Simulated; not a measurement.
Structures of YMgGa: which is lowest?

Plane-wave DFT with scalar-relativistic PAW potentials, cutoff 420 eV, Γ-centred meshes chosen by cell and gap, Gaussian smearing with energies taken to zero width. Every cell was relaxed (cell and atoms) in a run of its own, within the symmetry of its start. Functional: PBE.

Relaxed structures (starts from databases or built by putting these elements on another compound's sites):
A. P4/nmm, 6 atoms in the computed cell, a = 4.547 Å, c = 7.075 Å; sites (symmetry × multiplicity) Y 4mm × 2, Mg 4mm × 2, Ga -4m2 × 2; start: built
B. P-62m, 9 atoms in the computed cell, a = 7.296 Å, c = 4.435 Å; sites (symmetry × multiplicity) Y m2m × 3, Mg m2m × 3, Ga -6.. × 2 + -62m × 1; start: database

Task: Rank them by energy. Could pressure change the order?

Result:
| structure | group | E − E(lowest) (meV/atom) | V (Å³/atom) | gap on mesh (eV) |
| --- | --- | --- | --- | --- |
| B | P-62m | 0.0 | 22.72 | 0.00 |
| A | P4/nmm | 266 | 24.38 | 0.00 |

B is lowest, 266 meV/atom under A. The lowest is also the densest of these, so pressure wouldn't bring one of the others in at first order. Other structures may lie lower than all of these, and vibrations aren't counted.

Time and hardware: of two timed runs behind this (PBE cell relaxation; inputs of 6 to 9 atoms), the shorter took 1.9 min of wall time and the longer 2.5 min, on one thread of Arm Neoverse V2 or Intel Xeon Platinum 8259CL (Skylake/Cascade Lake). The hosts were shared, and the program was a development build.
